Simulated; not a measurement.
HfTe2: the effect of exact exchange

The system is HfTe2.

```
Hf Te
1.0
     3.99240    0.00000    0.00000
    -1.99620    3.45752    0.00000
     0.00000    0.00000    7.03236
Hf Te
1 2
Direct
  0.00000 0.00000 0.00000
  0.66667 0.33333 0.75270
  0.33333 0.66667 0.24730
```

The cell is a database's computed one.

Alike in all runs:

- Program: an electronic-structure code
- Task: single point
- Functional: HSE06 form with a typed share of exact exchange
- Potentials or basis: built-in PAW
- Cutoff: 420 eV (not typed: the program's choice for these potentials)
- k mesh: 4 × 4 × 2
- Occupations: fermi-dirac, width 0.05 eV
- Spin: no spin polarisation

```csv
exact exchange,largest force (eV/Å)
0.05,0.25
0.1,?
0.15,0.16
0.2,0.09
```

Problem. What does the run with exact exchange 0.1 give?

Solution. Largest force 0.21 eV/Å.

Worked out: A straight line through the other rows of the largest force, of slope -1.04 eV/Å per unit of exact exchange, gives 0.20 eV/Å, against the run's 0.21.

Caveats: all runs use coarse meshes; the PAW data sets come from PBE, with cores solved anew for the run's functional, which leaves a small shift of forces and pressure.

Run times: 4 timed runs behind this (inputs of 3 atoms) took 17 to 21 s of wall time each, on 2 threads of Arm Neoverse V2. Launch command: `dft run input.yaml --threads 2 --pin off --max-ram 5632MiB --backend cpu --events-out ev --progress --plain --runs-dir out`. The hosts were shared, so the times are rough. The program was a development build.
